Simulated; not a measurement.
Bi2O3 (P-3m1) from a database structure, relaxed with r2SCAN+rVV10, was run in a plane-wave code under altered settings. All numbers are computed, without spin polarisation but where a row says otherwise.

```
CELL_PARAMETERS angstrom
3.85111 0.00000 0.00000
-1.92556 3.33516 0.00000
0.00000 0.00000 5.89544
ATOMIC_POSITIONS crystal
Bi 0.66667 0.33333 0.75672
Bi 0.33333 0.66667 0.24328
O 0.66667 0.33333 0.36850
O 0.33333 0.66667 0.63150
O 0.00000 0.00000 0.00000
```

The base run's other keys:
```yaml
kpoints:
  mp_grid: { grid: [6, 6, 2] }
hamiltonian:
  xc: hse06
scf:
  occupations: { method: fixed }
  n_extra_bands: 5
```

It takes 20 iterations with 1495 plane waves at 420 eV and 14 k points, and leaves a mean stress of +0.03 GPa. The gap over this mesh is 1.969 eV. It ran on 4 threads of Arm Neoverse N1 (shared host).

Outcomes, with energy and stress as changes against the base:

| setting | outcome | ΔF (meV/atom) | Δ mean stress (GPa) | gap on the mesh (eV) | iterations | wall time |
| --- | --- | --- | --- | --- | --- | --- |
| PBE hybrid, exx coeff 0.35, omega 0.1 1/Å | converged | – | -2.4 | 2.766 | 25 | 31 s |
| kpoints.mp_grid.shift: [0.5, 0.5, 0.5] | converged, warned | -4.2 | 0.0 | 2.937 | 19 | 41 s |

A dash marks a value that wasn't obtained or can't be compared. Stress is positive in compression. Its mean hides that meshes of lower symmetry stress the axes unequally. The base took 28 s. The base's mesh is coarse for a hybrid, so its own values aren't converged.

- PBE hybrid, exx coeff 0.35, omega 0.1 1/Å. That is 35 % exact exchange, screened with ω = 0.1 1/Å, against HSE06's 25 % screened at 0.208 1/Å. The mean stress moves by -2.4 GPa and the gap on the mesh by +0.796 eV (to 2.766). Totals of different functionals aren't comparable. The program warns that on this mesh the truncation of the exchange isn't bounded, so part of the change can be an error of the mesh.
- kpoints.mp_grid.shift: [0.5, 0.5, 0.5]. The free energy moves by -4.2 meV an atom, the mean stress by 0.0 GPa (single components by up to 0.4) and the gap on the mesh by +0.968 eV (to 2.937). The mesh breaks the crystal's symmetry, so the stress, and any force that symmetry no longer fixes, lose it too. The gap changes mostly because other points are sampled; a mesh that misses a band edge overestimates it. Warned: symmetry narrowed by mesh.

Spin-orbit coupling is left out; in compounds of Pb, Bi, Tl or Hg it can lower a gap by up to about 1 eV, split its edges or invert the bands.

The stress of a hybrid is loosely converged in these runs.

The meshes of the hybrids are coarse, so their gaps aren't converged to the digits shown.
